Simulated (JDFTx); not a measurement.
The system is InF3.

```xyz
8
Lattice="2.6021 1.5023 4.9075 -2.6021 1.5023 4.9075 0.0000 -3.0047 4.9075" Properties=species:S:1:pos:R:3 pbc="T T T"
In    0.0000    0.0000    7.3613
In    0.0000    0.0000    0.0000
F    -0.7583    1.5023    8.5881
F    -1.6802    0.0945    6.1344
F     0.9219    1.4079    6.1344
F     0.7583   -1.5023    6.1344
F    -0.9219   -1.4079    8.5881
F     1.6802   -0.0945    8.5881
```

The cell comes from a database or a generator and needn't be the stable form of this composition.

Below is the output of JDFTx 1.7.0 (patched build) for this cell. Logs are shortened: lines on timing, memory, paths and dates and some standing lists are left out, and cuts for length are marked.

```text
*************** JDFTx 1.7.0 (patched build) ***************

Input parsed successfully to the following command list (including defaults):
[... the input with its defaults ...]

---------- Setting up symmetries ----------

Non-trivial transmission matrix:
[   1   0   0  ]
[  -1   1   0  ]
[   0  -1   1  ]
with reduced lattice vectors:
[      9.834668     -4.917334      0.000000  ]
[      0.000000      8.517073     -5.678048  ]
[      0.000000      0.000000      9.273843  ]

Found 12 point-group symmetries of the bravais lattice
Found 12 space-group symmetries with basis
Applied RMS atom displacement 4.62058e-17 bohrs to make symmetries exact.

---------- Initializing the Grid ----------
R =
[      4.91733     -4.91733            0  ]
[      2.83902      2.83902     -5.67805  ]
[      9.27384      9.27384      9.27384  ]
unit cell volume = 776.801
G =
[   0.638881   0.368858   0.225839  ]
[  -0.638881   0.368858   0.225839  ]
[ 2.93077e-18  -0.737717   0.225839  ]
Minimum fftbox size, Smin = [  92  92  92  ]
Chosen fftbox size, S = [  96  96  96  ]

---------- Initializing tighter grid for wavefunction operations ----------
R =
[      4.91733     -4.91733            0  ]
[      2.83902      2.83902     -5.67805  ]
[      9.27384      9.27384      9.27384  ]
unit cell volume = 776.801
G =
[   0.638881   0.368858   0.225839  ]
[  -0.638881   0.368858   0.225839  ]
[ 2.93077e-18  -0.737717   0.225839  ]
Minimum fftbox size, Smin = [  64  64  64  ]
Chosen fftbox size, S = [  64  64  64  ]

---------- Exchange Correlation functional ----------
Initalized Slater LDA exchange.
Initalized Perdew-Wang LDA correlation.

---------- Setting up pseudopotentials ----------
Width of ionic core gaussian charges (only for fluid interactions / plotting) set to 0

[... 72 lines left out ...]
	FillingsUpdate:  mu: +0.100000000  nElectrons: 68.000000
SCF: Cycle:  9   F: -257.846588635277556   dF: -4.257e-08   |Residual|: 4.132e-05   |deigs|: 1.075e-04
	FillingsUpdate:  mu: +0.100000000  nElectrons: 68.000000
SCF: Cycle: 10   F: -257.846588659613474   dF: -2.434e-08   |Residual|: 1.487e-05   |deigs|: 8.050e-05
	FillingsUpdate:  mu: +0.100000000  nElectrons: 68.000000
SCF: Cycle: 11   F: -257.846588666515515   dF: -6.902e-09   |Residual|: 6.078e-06   |deigs|: 5.421e-05
	FillingsUpdate:  mu: +0.100000000  nElectrons: 68.000000
SCF: Cycle: 12   F: -257.846588671129609   dF: -4.614e-09   |Residual|: 2.586e-06   |deigs|: 1.189e-04
	FillingsUpdate:  mu: +0.100000000  nElectrons: 68.000000
SCF: Cycle: 13   F: -257.846588672226687   dF: -1.097e-09   |Residual|: 2.498e-06   |deigs|: 2.659e-05
	FillingsUpdate:  mu: +0.100000000  nElectrons: 68.000000
SCF: Cycle: 14   F: -257.846588672863504   dF: -6.368e-10   |Residual|: 8.357e-07   |deigs|: 1.891e-05
	FillingsUpdate:  mu: +0.100000000  nElectrons: 68.000000
SCF: Cycle: 15   F: -257.846588673096221   dF: -2.327e-10   |Residual|: 9.062e-07   |deigs|: 6.579e-06
SCF: Converged (|Delta E|<1.000000e-09 for 2 iters).

Setting wave functions to eigenvectors of Hamiltonian
Converging empty states (this may take a while):
EmptyStates: None of the convergence criteria satisfied.
|deigs|: 1.681e-04

# Stress tensor in Cartesian coordinates [Eh/a0^3]:
[  0.000147794            0            0  ]
[            0  0.000147794            0  ]
[            0            0  0.000165764  ]

# Ionic positions in lattice coordinates:
ion In   0.500000000000000   0.500000000000000   0.500000000000000 1
ion In   0.000000000000000   0.000000000000000   0.000000000000000 1
ion F   0.604290780000000   0.895709220000000   0.250000000000000 1
ion F   0.104290780000000   0.750000000000000   0.395709220000000 1
ion F   0.750000000000000   0.395709220000000   0.104290780000000 1
ion F   0.395709220000000   0.104290780000000   0.750000000000000 1
ion F   0.250000000000000   0.604290780000000   0.895709220000000 1
ion F   0.895709220000000   0.250000000000000   0.604290780000000 1

# Forces in Cartesian coordinates:
force In  -0.000000000000000   0.000000000000000   0.000000000000000 1
force In  -0.000000000000000  -0.000000000000000  -0.000000000000000 1
force F   0.004316006252110   0.000000000000000   0.000000000000000 1
force F   0.002158003126055   0.003737771057261  -0.000000000000000 1
force F   0.002158003126055  -0.003737771057261  -0.000000000000000 1
force F  -0.004316006252110  -0.000000000000000  -0.000000000000000 1
force F  -0.002158003126055   0.003737771057261   0.000000000000000 1
force F  -0.002158003126055  -0.003737771057261   0.000000000000000 1

# Energy components:
   Eewald =     -170.9943813011111615
       EH =       82.7651739771407193
     Eloc =     -254.8196759069606685
      Enl =      -46.7528171257701644
      Exc =      -71.9349979061167062
 Exc_core =       22.3238534383793095
       KE =      181.5662561513425999
-------------------------------------
     Etot =     -257.8465886730960506
       TS =        0.0000000000001470
-------------------------------------
        F =     -257.8465886730962211

IonicMinimize: Iter:   0  F: -257.846588673096221  |grad|_K:  2.158e-03
IonicMinimize: None of the convergence criteria satisfied after 0 iterations.

#--- Lowdin population analysis ---
# oxidation-state In +1.433 +1.433
# oxidation-state F -0.448 -0.448 -0.448 -0.448 -0.448 -0.448

Dumping 'run.eigStats' ...
	eMin: -0.681845 at state 0 ( [ +0.000000 +0.000000 +0.000000 ] spin 0 )
	HOMO: +0.050621 at state 2 ( [ +0.000000 +0.500000 +0.500000 ] spin 0 )
	mu  : +0.100000
	LUMO: +0.197375 at state 0 ( [ +0.000000 +0.000000 +0.000000 ] spin 0 )
	eMax: +0.599064 at state 3 ( [ +0.500000 +0.500000 +0.500000 ] spin 0 )
	HOMO-LUMO gap: +0.146754
	Optical gap  : +0.147953 at state 0 ( [ +0.000000 +0.000000 +0.000000 ] spin 0 )
WARNING: the last solve of the electrons (or of bands or displaced states from it) ended unconverged.
Done!
[note: mu as printed may lie anywhere between the filled and the empty levels]
```

Problem. Write the input and the command behind it.

Solution. Single point with LDA, no spin polarisation. The files as run (others can give the same):

InF3.in
```
lattice \
    2.6021411829    -2.6021411829     0.0000000000 \
    1.5023469124     1.5023469124    -3.0046938248 \
    4.9075061345     4.9075061345     4.9075061345
latt-scale 1.889726124626 1.889726124626 1.889726124626
coords-type Lattice
ion In     0.5000000000     0.5000000000     0.5000000000 1
ion In     0.0000000000     0.0000000000     0.0000000000 1
ion F      0.6042907800     0.8957092200     0.2500000000 1
ion F      0.1042907800     0.7500000000     0.3957092200 1
ion F      0.7500000000     0.3957092200     0.1042907800 1
ion F      0.3957092200     0.1042907800     0.7500000000 1
ion F      0.2500000000     0.6042907800     0.8957092200 1
ion F      0.8957092200     0.2500000000     0.6042907800 1

ion-species pseudo/In.upf
ion-species pseudo/F.upf
elec-cutoff 42 336
elec-ex-corr lda-PW
kpoint-folding 2 2 2
elec-smearing Fermi 0.0018374661
elec-n-bands 44
electronic-SCF nIterations 100 energyDiffThreshold 1e-09
electronic-minimize nIterations 30 energyDiffThreshold 1e-7
converge-empty-states yes
forces-output-coords Cartesian

dump-name run.$VAR
dump End Ecomponents EigStats BandEigs Kpoints Forces Stress ElecDensity
```

Potentials or basis: PseudoDojo-SR-LDA-0.4.1-standard with smoothed tails.
The run is started by
```sh
$ jdftx -c 2 -i InF3.in -o InF3.out
```

Caveat: the k mesh is coarse (spacing up to 0.73 Å⁻¹), so the values aren't converged; the empty levels aren't tightly converged; spin-orbit coupling is left out, which moves the levels of the heavy elements.

The LDA single point behind this (8 atoms in its input) needed 56 s of wall time on 2 threads of Arm Neoverse V2. The host was shared with other jobs.
